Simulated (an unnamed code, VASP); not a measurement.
## Ga36HN36 (start site: H_i (antibonding, by N)) in two plane-wave programs

One calculation is typed for both programs; each brings its own data sets. How far apart do they land? The cell is taken from a series of runs on this material, whose earlier steps may have relaxed, scaled, displaced or heated it; both programs get it as it stands.

Calculated with the unnamed code; plane waves, with VASP 6.6.1 beside it; r2SCAN.

## Step 1: The starting structure

The cell holds 73 atoms: 36 Ga, 36 N and 1 H. Cell: a = 9.693 Å, b = 9.693 Å, c = 10.523 Å, α = 90.0°, β = 90.0°, γ = 120.0°. It derives from GaN (GaN (P6_3mc)). Nearest the centre at fractional (0.614, 0.562, 0.405): N53 at 0.21 Å, H73 at 0.87 Å, Ga30 at 1.90 Å, Ga18 at 1.91 Å, Ga17 at 2.06 Å, N69 at 2.51 Å, N57 at 2.52 Å, N66 at 2.88 Å. The cell carries charge −1.

Structure file:

```cif
data_structure
_symmetry_space_group_name_H-M 'P 1'
_symmetry_Int_Tables_number 1
_cell_length_a 9.6931
_cell_length_b 9.6931
_cell_length_c 10.5232
_cell_angle_alpha 90.000
_cell_angle_beta 90.000
_cell_angle_gamma 120.000
_cell_volume 856.25
loop_
_atom_site_label
_atom_site_type_symbol
_atom_site_fract_x
_atom_site_fract_y
_atom_site_fract_z
_atom_site_occupancy
Ga1 Ga 0.22240 0.10939 0.25345 1
Ga2 Ga 0.11247 0.21881 0.49954 1
Ga3 Ga 0.21812 0.10421 0.75367 1
Ga4 Ga 0.10875 0.21905 0.00138 1
Ga5 Ga 0.22154 0.44223 0.24896 1
Ga6 Ga 0.10924 0.55319 0.49897 1
Ga7 Ga 0.21984 0.43956 0.74861 1
Ga8 Ga 0.10908 0.55231 0.99963 1
Ga9 Ga 0.22114 0.77517 0.25116 1
Ga10 Ga 0.11289 0.88959 0.50087 1
Ga11 Ga 0.22027 0.77368 0.75022 1
Ga12 Ga 0.10902 0.88550 0.00114 1
Ga13 Ga 0.55415 0.10932 0.25327 1
Ga14 Ga 0.45405 0.23837 0.50827 1
Ga15 Ga 0.55308 0.10396 0.75387 1
Ga16 Ga 0.44221 0.21844 0.99740 1
Ga17 Ga 0.55544 0.44390 0.23397 1
Ga18 Ga 0.44137 0.55297 0.50003 1
Ga19 Ga 0.55069 0.43422 0.74643 1
Ga20 Ga 0.44159 0.55357 0.99570 1
Ga21 Ga 0.55212 0.77692 0.25049 1
Ga22 Ga 0.44275 0.88949 0.50110 1
Ga23 Ga 0.55422 0.77392 0.74892 1
Ga24 Ga 0.44252 0.88551 0.00106 1
Ga25 Ga 0.88809 0.10869 0.25187 1
Ga26 Ga 0.77283 0.21852 0.49960 1
Ga27 Ga 0.88753 0.10791 0.74993 1
Ga28 Ga 0.77641 0.21897 0.00146 1
Ga29 Ga 0.88761 0.44210 0.24899 1
Ga30 Ga 0.77379 0.54920 0.50036 1
Ga31 Ga 0.88652 0.43946 0.74875 1
Ga32 Ga 0.77788 0.55365 0.99585 1
Ga33 Ga 0.89203 0.77679 0.25138 1
Ga34 Ga 0.77815 0.88902 0.49985 1
Ga35 Ga 0.88697 0.77399 0.74878 1
Ga36 Ga 0.77603 0.88574 0.00056 1
N37 N 0.21884 0.10629 0.43881 1
N38 N 0.11004 0.21969 0.18923 1
N39 N 0.21775 0.10682 0.94194 1
N40 N 0.10937 0.21742 0.68895 1
N41 N 0.22046 0.44211 0.43747 1
N42 N 0.10998 0.55302 0.18802 1
N43 N 0.21878 0.44048 0.93670 1
N44 N 0.10898 0.55122 0.68770 1
N45 N 0.22059 0.77491 0.43912 1
N46 N 0.11223 0.88736 0.18840 1
N47 N 0.22019 0.77436 0.93882 1
N48 N 0.10880 0.88390 0.68999 1
N49 N 0.55359 0.10560 0.43893 1
N50 N 0.44373 0.22024 0.18721 1
N51 N 0.55524 0.10690 0.94209 1
N52 N 0.43739 0.20762 0.70458 1
N53 N 0.60149 0.53837 0.39997 1
N54 N 0.44024 0.55537 0.18147 1
N55 N 0.55393 0.44204 0.93775 1
N56 N 0.44288 0.55153 0.68852 1
N57 N 0.55265 0.78239 0.44029 1
N58 N 0.44218 0.88732 0.18835 1
N59 N 0.55453 0.77610 0.93736 1
N60 N 0.44199 0.88361 0.69010 1
N61 N 0.88897 0.11119 0.43948 1
N62 N 0.77681 0.21947 0.18931 1
N63 N 0.88706 0.10794 0.93900 1
N64 N 0.77506 0.21729 0.68904 1
N65 N 0.88736 0.44152 0.43737 1
N66 N 0.78213 0.55550 0.18173 1
N67 N 0.88748 0.44037 0.93687 1
N68 N 0.77562 0.55169 0.68911 1
N69 N 0.89580 0.78102 0.44117 1
N70 N 0.77663 0.88601 0.18933 1
N71 N 0.88773 0.77603 0.93734 1
N72 N 0.77646 0.88587 0.68855 1
H73 H 0.65714 0.65145 0.36304 1
```

## Step 2: unnamed code: single point, r2SCAN

The unnamed code runs on its PAW soft_1 files.

With cell and atoms fixed, the geometry can't cause a difference; cores, projectors, grids and the points listed under the comparison can.

input.yaml

```yaml
crystal:
  checkpoint: "../qm1.relax.run"
  host: checkpoint
total_charge: -1
basis:
  ecutwfc: 500
  xc_grid: 2
hamiltonian:
  xc: r2scan
  pseudopotentials: { kind: paw, paw: { folder: soft_1 } }
kpoints:
  mp_grid: { grid: [2, 2, 2], shift: [0.5, 0.5, 0.5] }
scf:
  occupations: { method: fermi_dirac, width: 0.01 }
  max_iter: 60
output:
  forces: true
  eigenvalues: true
  charged_corrections:
    epsilon: [5.83, 5.83, 6.02]
    static_epsilon: [10.1, 10.1, 11.19]
    defect_position: [0.614274, 0.561881, 0.405413]
  eigenstates: { localisation: true }
  populations: true
  band_densities: [{ bands: [v1, v1] }, { bands: [c1, c1] }]
  write_density: true
  write_potential: true
  volumetric_format: npy
  elf: true
checkpoint:
  read: "../qm1.relax.run"
  write: "../qm1.point.run"
  compress: false
  write_wavefunctions: false
  write_every: 100000
```

Command:

```bash
> dft run input.yaml --threads 8 --pin off --max-ram 15073MiB --backend cpu --events-out ev --progress --plain --runs-dir out
```

Numbers of over 12 decimals in the logs are rounded to 6 here.

The log of the run:

```text
crystal.checkpoint: the structure is that of <dir>, a `relax` run, at its step 14: its result, under r2scan at a charge of -1 e; 73 atoms read, 0 with a starting moment; crystal.structure_sha256 for this input is
Engine: dft, aarch64-unknown-linux-gnu
Pseudopotentials: kind: paw
Pseudopotential: Ga, paw, valence charge 13, recommended cutoff 500 eV (meta_gga), soft_1/Ga.paw
Pseudopotential: N, paw, valence charge 5, recommended cutoff 500 eV (meta_gga), soft_1/N.paw
Pseudopotential: H, paw, valence charge 1, recommended cutoff 500 eV (meta_gga), soft_1/H.paw
Functional definition: r2SCAN
  parameter k0 = 0.174
  parameter k1 = 0.065
  parameter a1 = 4.9479
  exchange = r2scan_x(k0 = k0, k1 = k1, a1 = a1)
  correlation = r2scan_c
Crystal: 73 atoms, lattice volume = 856.248 Å³
Basis set: ecut = 500 eV, 21801 PW (Γ), exchange–correlation on 144×144×160 points (8 copies of the dense FFT grid, shifted against one another)
Bands: 398, of which v1, the nominal top of the filled ones, is band 325 counted from 1 (324 counted from 0)
Symmetry: 1 space group operations
Space group: P1 (ITA 1), of the structure as read, at distance tolerance 9.5e-5 Å
k-points: 4 of 8 (time reversal used)
Non-local potential: Ga, projectors of the file, l = 0: 2, l = 1: 2, l = 2: 3, l = 3: 1
Non-local potential: N, projectors of the file, l = 0: 2, l = 1: 2, l = 2: 1
Non-local potential: H, projectors of the file, l = 0: 2, l = 1: 1
PAW form: soft (Blöchl's): semilocal exchange-correlation on the pseudo side does not see the compensation charge
PAW frozen core: Ga, regenerated for the run's functional (the file was generated under x = pbe(κ = 0.804, μ = 0.219515), c = pbe(β = 0.066725))
PAW frozen core: N, regenerated for the run's functional (the file was generated under x = pbe(κ = 0.804, μ = 0.219515), c = pbe(β = 0.066725))
PAW one-centre angular grid: Ga, 590 points (default); XC on 160 Gauss nodes
PAW one-centre angular grid: N, 302 points (default); XC on 160 Gauss nodes
PAW one-centre angular grid: H, 302 points (default); XC on 160 Gauss nodes
Initial density: read from a saved state, or passed on in memory by an earlier SCF of this step, an earlier step, the calling program or the single point that the run made first
Initial wavefunctions: pseudopotential atomic-orbital guess — the wavefunctions supplied were not used: k-point sampling differs
Functional: x = r2scan, c = r2scan; τ floored in thin density (d = 2e-4 eV/Å³)
iter 1 solved again at ethr=9.66e-6 eV; its pass at ethr=3.10e-3 eV (dr2=6.28e-2 eV) is discarded
SCF iter   1: F=—  HF=-150350.567298 eV  |F-HF|=—  |Δ(HF+E_count)|=         —  Δρ=2.63e-3  dr2=6.38e-2  dr2_τ=2.39e-3  ethr=9.66e-6  ⟨swp⟩=3.0  Hψ=9111  notcnv=0
preconditioner: auto → Resta (q_TF=auto, 2.606 Å⁻¹)  ε∞=4.5  [insulator: Δε(μ)=0.853 eV  Ē_g=17.215 eV  σ=0.010 eV  W_gap=1.00  n_scr=242 (ndim 8)  ℏωp=32.4 eV  f_vac=0.011  D(μ)=0.00/eV (n_scr^D=0)  ε∞_Penn≈4.5]
SCF iter   2: F=—  HF=-150350.557172 eV  |F-HF|=—  |Δ(HF+E_count)|=   1.01e-2  Δρ=1.27e-3  dr2=8.74e-3  dr2_τ=6.98e-4  ethr=9.66e-6  ⟨swp⟩=3.8  Hψ=2273  notcnv=0
SCF iter   3: F=—  HF=-150350.557261 eV  |F-HF|=—  |Δ(HF+E_count)|=   8.85e-5  Δρ=4.73e-4  dr2=1.34e-3  dr2_τ=1.05e-4  ethr=1.34e-6  ⟨swp⟩=2.0  Hψ=2442  notcnv=0
SCF iter   4: F=—  HF=-150350.557460 eV  |F-HF|=—  |Δ(HF+E_count)|=   1.99e-4  Δρ=1.21e-4  dr2=1.18e-4  dr2_τ=5.39e-6  ethr=2.06e-7  ⟨swp⟩=2.0  Hψ=2165  notcnv=0
SCF iter   5: F=—  HF=-150350.557478 eV  |F-HF|=—  |Δ(HF+E_count)|=   1.78e-5  Δρ=5.06e-5  dr2=1.60e-5  dr2_τ=1.00e-6  ethr=1.82e-8  ⟨swp⟩=2.0  Hψ=2768  notcnv=0
SCF iter   6: F=—  HF=-150350.557994 eV  |F-HF|=—  |Δ(HF+E_count)|=   5.17e-4  Δρ=1.58e-5  dr2=1.64e-6  dr2_τ=1.26e-7  ethr=2.45e-9  ⟨swp⟩=2.0  Hψ=2768  notcnv=0
SCF iter   7: F=—  HF=-150350.557995 eV  |F-HF|=—  |Δ(HF+E_count)|=   3.35e-7  Δρ=5.92e-6  dr2=2.59e-7  dr2_τ=3.04e-8  ethr=2.53e-10  ⟨swp⟩=2.0  Hψ=2768  notcnv=0
SCF iter   8: F=-150350.557995 eV  HF=-150350.557995 eV  |F-HF|=7.28e-10  |Δ(HF+E_count)|=   1.61e-8  Δρ=1.95e-6  dr2=1.92e-8  dr2_τ=7.65e-10  ethr=1.54e-11  ⟨swp⟩=9.2  Hψ=11146  notcnv=0
SCF 1 converged in 8 iterations: F = -150350.557995 eV  dr2 = 1.92e-8
  greatest PAW one-centre occupation: 0.994 electrons in one spin orbital (limit 2), on the Ga atom at site 4 (counted from 0), in its partial waves of l = 2
SCF converged after 8 iterations
Free energy (F): -150350.557995 eV
Harris-Foulkes:  -150350.557995 eV  (|F-HF|=7.28e-10)
Internal energy: -150350.557995 eV  (E = F + TS)
E sigma→0 (E₀):  -150350.557995 eV
Fermi energy:    11.498305 eV
--- Per-component energies (eV) ---
  E_band       = -902.826841
  E_kinetic    = 8635.795337
  E_local      = -52215.409331  (includes V_loc(G=0)·N_el)
  E_nonlocal   = -1914.312791
  E_hartree    = 32810.396958
  E_xc         = -4171.424236
  E_vxc        = -5042.783966  (∫ρ·V_xc dr)
[...]
k-point 3: bands = [... 321 lower, 8.3959, 8.6160, 8.7213, 10.9280, 11.9657, 13.0468, 13.2037, 13.4376, ... 69 higher]
--- Löwdin populations: 73 sites ---
  site symbol       q [e]
     0     Ga     12.1707
     1     Ga     12.1736
     2      N      5.8034
     3      N      5.8149
     4     Ga     12.1747
     5     Ga     12.1734
     6      N      5.8186
     7      N      5.8120
     8     Ga     12.1737
     9     Ga     12.1736
    10      N      5.8113
    11      N      5.8143
    12     Ga     12.1732
    13     Ga     12.1735
    14      N      5.8153
    15      N      5.8134
    16     Ga     12.1718
    17     Ga     12.1866
    18      N      5.8156
    19      N      5.8128
    20     Ga     12.1721
    21     Ga     12.1710
    22      N      5.8143
    23      N      5.8158
[...]
65     Ga     12.1861
    66      N      5.8186
    67      N      5.8091
    68     Ga     12.1730
    69     Ga     12.1736
    70      N      5.8155
    71      N      5.8134
    72      H      0.7681
  spilling = 0.001778 (of n_electrons = 650.000000)
--- Band densities, each state counted as filled ---
  window                                       electrons  max residual (eV)  cut levels
  bands: [v1, v1]                               2.000000             3.2e-9           0
  bands: [c1, c1]                               2.000000             1.3e-4           0
```

Wall time 2 min (8 threads of Arm Neoverse V1, shared host); peak memory 7.7 GiB.

In the SCF lines HF is the Harris–Foulkes energy and dr2 the Hartree energy of the density residual, in eV; the loop may stop once dr2 is under the threshold and the program's other checks hold. Hψ counts applications of the Hamiltonian.

## Step 3: VASP: single point, r2SCAN

The same cell, functional, mesh and smearing now go to VASP, with its own data sets.

Lines of VASP's logs that name or quote its potential files are left out.

INCAR

```
SYSTEM = Ga36HN36
PREC = Accurate
ENCUT = 580
EDIFF = 1E-06
NELM = 120
ISMEAR = -1
SIGMA = 0.01
LREAL = Auto
ALGO = Normal
METAGGA = R2SCAN
LASPH = .TRUE.
NELECT = 650
NBANDS = 384
LORBIT = 11
LWAVE = .FALSE.
LCHARG = .FALSE.
ISIF = 2
ISYM = 0
GGA_COMPAT = .FALSE.
EFERMI = MIDGAP
LMIXTAU = .TRUE.
KPAR = 4
```

POSCAR

```
Ga36HN36
1.0
    9.6930648988      0.0000000000      0.0000000000
   -4.8465324494      8.3944404429      0.0000000000
    0.0000000000      0.0000000000     10.5231781777
Ga N H
36 36 1
Direct
    0.2224018288      0.1093921307      0.2534546368
    0.1124699965      0.2188070216      0.4995410647
    0.2181194306      0.1042059567      0.7536724414
    0.1087541629      0.2190487427      0.0013816541
    0.2215434327      0.4422311940      0.2489597267
    0.1092393612      0.5531877899      0.4989735253
    0.2198413973      0.4395637245      0.7486090751
    0.1090830696      0.5523127797      0.9996254073
    0.2211406931      0.7751733566      0.2511583905
    0.1128888251      0.8895861497      0.5008731454
    0.2202653713      0.7736787987      0.7502226478
    0.1090224044      0.8855020148      0.0011357034
    0.5541451041      0.1093175068      0.2532685578
    0.4540537950      0.2383703228      0.5082687563
    0.5530805502      0.1039573321      0.7538711830
    0.4422124562      0.2184359804      0.9974019218
    0.5554444714      0.4438958273      0.2339733929
    0.4413724511      0.5529724348      0.5000297666
    0.5506938708      0.4342190262      0.7464298401
    0.4415932039      0.5535745560      0.9956994591
    0.5521211504      0.7769155218      0.2504921666
    0.4427504342      0.8894871815      0.5010967853
    0.5542203747      0.7739155362      0.7489216711
    0.4425227241      0.8855096384      0.0010596960
    0.8880895389      0.1086873704      0.2518656877
    0.7728339102      0.2185234602      0.4996011089
    0.8875311570      0.1079075393      0.7499292128
    0.7764061118      0.2189741084      0.0014632717
    0.8876138006      0.4420997531      0.2489893731
    0.7737944652      0.5491973664      0.5003576395
    0.8865166520      0.4394602091      0.7487534169
    0.7778815964      0.5536475491      0.9958453883
    0.8920255038      0.7767916944      0.2513760315
    0.7781542546      0.8890213265      0.4998541543
    0.8869682920      0.7739881672      0.7487798873
    0.7760276082      0.8857402942      0.0005593490
    0.2188362930      0.1062872533      0.4388062622
    0.1100353890      0.2196941647      0.1892284770
    0.2177481358      0.1068235855      0.9419416390
    0.1093675162      0.2174236198      0.6889495148
    0.2204587779      0.4421113703      0.4374666100
    0.1099795788      0.5530165075      0.1880220372
    0.2187807441      0.4404804047      0.9367036075
    0.1089757339      0.5512196781      0.6877004585
    0.2205876413      0.7749109521      0.4391230961
    0.1122282948      0.8873622674      0.1884042355
    0.2201851315      0.7743559698      0.9388187795
    0.1088000822      0.8839025061      0.6899923423
    0.5535861639      0.1056049932      0.4389305858
    0.4437340556      0.2202377127      0.1872118753
    0.5552438557      0.1068956377      0.9420944124
    0.4373902672      0.2076178541      0.7045795958
    0.6014891962      0.5383685852      0.3999683869
    0.4402371735      0.5553737413      0.1814671607
    0.5539295468      0.4420422710      0.9377531900
    0.4428761270      0.5515283957      0.6885153615
    0.5526474767      0.7823949650      0.4402917611
    0.4421755521      0.8873203834      0.1883534517
    0.5545289655      0.7760969609      0.9373558572
    0.4419930567      0.8836080476      0.6901000046
    0.8889748374      0.1111894700      0.4394845382
    0.7768141578      0.2194675273      0.1893103258
    0.8870553723      0.1079409122      0.9389993737
    0.7750576658      0.2172902101      0.6890391551
    0.8873649230      0.4415184624      0.4373688753
    0.7821282900      0.5554985748      0.1817282241
    0.8874837949      0.4403749853      0.9368734716
    0.7756226406      0.5516918167      0.6891066260
    0.8957970224      0.7810167372      0.4411729793
    0.7766323780      0.8860136215      0.1893253040
    0.8877258704      0.7760280569      0.9373356176
    0.7764630491      0.8858737299      0.6885477651
    0.6571352445      0.6514522236      0.3630449658
```

KPOINTS

```
Points of the shifted mesh
8
Reciprocal
 0.2500000000  0.2500000000  0.2500000000 1
 0.2500000000  0.2500000000  0.7500000000 1
 0.2500000000  0.7500000000  0.2500000000 1
 0.2500000000  0.7500000000  0.7500000000 1
 0.7500000000  0.2500000000  0.2500000000 1
 0.7500000000  0.2500000000  0.7500000000 1
 0.7500000000  0.7500000000  0.2500000000 1
 0.7500000000  0.7500000000  0.7500000000 1
```

Potentials, in the order of the species: Ga_d, N and H (PBE family, release 64).

Command:

```bash
> mpirun -np 8 vasp_std
```

The log of the run:

```text
[banner, memory and clock lines left out]
running    8 mpi-ranks, on    1 nodes
[...]
|                                                                             |
|           W    W    AA    RRRRR   N    N  II  N    N   GGGG   !!!           |
|           W    W   A  A   R    R  NN   N  II  NN   N  G    G  !!!           |
|           W    W  A    A  R    R  N N  N  II  N N  N  G       !!!           |
|           W WW W  AAAAAA  RRRRR   N  N N  II  N  N N  G  GGG   !            |
|           WW  WW  A    A  R   R   N   NN  II  N   NN  G    G                |
|           W    W  A    A  R    R  N    N  II  N    N   GGGG   !!!           |
|                                                                             |
|     For optimal performance we recommend to set                             |
|       NCORE = 2 up to number-of-cores-per-socket                            |
|     NCORE specifies how many cores store one orbital (NPAR=cpu/NCORE).      |
|     This setting can greatly improve the performance of VASP for DFT.       |
[...]
DAV:   5    -0.958532645108E+03   -0.66420E+02   -0.65642E+02 10520   0.482E+01BRMIX: very serious problems
 the old and the new charge density differ
 old charge density:   649.00000 new  650.00000
BRMIX: very serious problems
 the old and the new charge density differ
 old charge density:   649.00000 new  650.00000
BRMIX: very serious problems
 the old and the new charge density differ
 old charge density:   649.00000 new  650.00000
BRMIX: very serious problems
 the old and the new charge density differ
 old charge density:   649.00000 new  650.00000
    0.430E+01
DAV:   6    -0.837553708973E+03    0.12098E+03   -0.24111E+02  9808   0.550E+01    0.138E+01
DAV:   7    -0.787041473864E+03    0.50512E+02   -0.50452E+01  7160   0.165E+01    0.101E+01
DAV:   8    -0.820595383864E+03   -0.33554E+02   -0.21770E+01  7088   0.344E+01    0.445E+00
DAV:   9    -0.778568591984E+03    0.42027E+02   -0.12454E+01  6776   0.144E+01    0.450E+00
[...]
DAV:  25    -0.781251585572E+03    0.23400E-04   -0.21385E-06  4160   0.491E-02    0.634E-03
DAV:  26    -0.781251594180E+03   -0.86074E-05   -0.20144E-06  4032   0.183E-02    0.257E-03
DAV:  27    -0.781251594353E+03   -0.17392E-06   -0.13770E-06  3656   0.364E-03
   1 F= -.78125159E+03 E0= -.78125159E+03  d E =-.192364E-20
```

OUTCAR, selected parts (step 3):

```text
  FREE ENERGIE OF THE ION-ELECTRON SYSTEM (eV)
  ---------------------------------------------------
  free  energy   TOTEN  =      -781.2515943535 eV

  energy  without entropy=     -781.2515943535  energy(sigma->0) =     -781.25159435

[... 1 further part left out ...]
```

The run ends at a pressure of -3.08 GPa, with forces up to 0.27 eV/Å.

## Step 4: Differences

Known differences besides the potentials themselves: VASP keeps PBE cores, the unnamed code makes them for the functional; the cutoff is 500 eV in the unnamed code and 580 eV in VASP (PREC = Accurate, projectors in real space). Total energies have different zeros and are not compared.

The two programs side by side:

```tsv
quantity	unnamed code	VASP	difference
gap on the k mesh (eV)	0.937	0.926	+0.010
```

Forces on 8 of the 73 atoms, those with the largest forces and the largest differences (eV/Å; atoms numbered as in POSCAR):

```tsv
atom	unnamed code x, y, z	VASP x, y, z
Ga14	-0.025, -0.294, 0.022	-0.026, -0.254, 0.002
Ga19	-0.014, 0.056, 0.097	-0.020, 0.052, 0.115
Ga30	0.129, 0.157, 0.011	0.134, 0.146, 0.010
N37	0.167, 0.149, 0.064	0.197, 0.165, 0.079
N49	-0.077, 0.122, 0.017	-0.103, 0.137, 0.031
N52	-0.002, 0.105, -0.162	-0.002, 0.108, -0.184
N53	-0.048, -0.192, 0.057	-0.047, -0.243, 0.083
H73	0.040, 0.020, 0.039	0.040, 0.092, 0.017
```

The forces differ by 10 meV/Å r.m.s., which is 22.0 % of the r.m.s. force of 0.046 eV/Å (both taken over all components). A gap on the mesh is an upper bound, since the band edges may lie between its points. The cell carries a charge of -1 e against a uniform background, so its pressure also hangs on how the neutralising background is counted, and in a defect's cell a gap may be the spacing between its levels.

## Step 5: Outcome

* r.m.s. force difference (single point, r2SCAN): 10 meV/Å

The r.m.s. force difference is 10 meV/Å (single point, r2SCAN), within the 12 meV/Å picked in this series as the mark of a large difference. How closely two codes agree says nothing of how well the functional describes the real material.

[Lines on the potential files, build, host, timing and source positions are cut from VASP's logs without a mark.]

[Logs are printed without paths, hosts, clocks, repeated set-up lines and the standing remarks that a program may print on its own settings, such as how far it seeks lower states.]

[Hosts, paths, dates, database ids (printed as entryN), source tags and the programs' standing remarks are cut or masked in the printed files.]

[VASP runs that did not converge can be left out without a line of their own.]
